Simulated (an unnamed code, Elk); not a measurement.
**TlF by two all-electron programs**

```
CELL_PARAMETERS angstrom
-1.88550 1.88550 3.05750
1.88550 -1.88550 3.05750
1.88550 1.88550 -3.05750
ATOMIC_POSITIONS crystal
Tl 0.00000 0.00000 0.00000
F 0.50000 0.50000 0.00000
```

Atom numbers follow the list: Tl1, F2.

Conventional cell: a = 3.771 Å, b = 3.771 Å, c = 6.115 Å, α = 90.00°, β = 90.00°, γ = 90.00°. Tl (atom 1) has 6 F at 2.67 to 3.06 Å as nearest neighbours. F (atom 2) is surrounded by 6 Tl at 2.67 to 3.06 Å.

The cell comes from COD entry 1542071, which wasn't checked; take it as a given geometry.

No spin–orbit coupling, which matters for the heavy atoms here.

All numbers are computed: DFT, PBE, all-electron LAPW, scalar-relativistic (unnamed code); DFT, PBE, all-electron APW+lo, Dirac cores, scalar-relativistic bands (Elk 11.2.3 with local patches).

For LAPW: a Γ-centred 10×10×10 k mesh, Fermi–Dirac smearing of 0.02 eV, basis error target 0.25 meV/atom, no spin polarisation. Elk uses a Γ-centred 9×9×9 k mesh, Fermi–Dirac smearing of 0.0136 eV, R·Kmax = 8 on the mean sphere radius, lmax = 10.

Levels are in eV from the valence-band top of each run, named by the unnamed code's filling and matched by band index.

```csv
quantity,unnamed code,Elk,difference
band gap (eV),1.969,1.982,+0.013
"third level below zero at S0 (-0.345, 0.345, 0.345)",-3.212,-3.210,+0.002
"highest filled level at S0 (-0.345, 0.345, 0.345)",-0.680,-0.680,0.000
"lowest empty level at S0 (-0.345, 0.345, 0.345)",3.636,3.646,+0.010
"third empty level at S0 (-0.345, 0.345, 0.345)",7.920,7.939,+0.019
"third level below zero at P (0.250, 0.250, 0.250)",-3.586,-3.591,-0.005
"highest filled level at P (0.250, 0.250, 0.250)",-1.431,-1.431,0.000
"lowest empty level at P (0.250, 0.250, 0.250)",5.059,5.076,+0.017
"third empty level at P (0.250, 0.250, 0.250)",5.421,5.426,+0.005
"third level below zero at X (0.000, 0.000, 0.500)",-3.350,-3.355,-0.005
"highest filled level at X (0.000, 0.000, 0.500)",-2.373,-2.373,0.000
"lowest empty level at X (0.000, 0.000, 0.500)",4.310,4.327,+0.017
"third empty level at X (0.000, 0.000, 0.500)",6.994,7.014,+0.020
Vzz at Tl1 (10²¹ V/m²; the unnamed code by crystal-made datasets),15.390,13.454,-1.936
Vzz at F2 (10²¹ V/m²; the unnamed code by crystal-made datasets),-0.197,-0.244,-0.047
```

(1) How closely do the listed levels (all under 8 eV) agree, and where least?

Results:

(1) On average within 8 meV; the largest difference is 20 meV, for the third empty level at X (0.000, 0.000, 0.500). Mesh, smearing or basis can differ between the runs, so the differences give a measure of numerical error and don't rank the programs.

Wall-clock times with 2 atoms in the input: unnamed code (2 runs), 13 to 27 s each on one thread of Intel Xeon 6975P-C (Granite Rapids). The times give a sense of scale. Some hosts were shared with other jobs. The unnamed code was a development build.
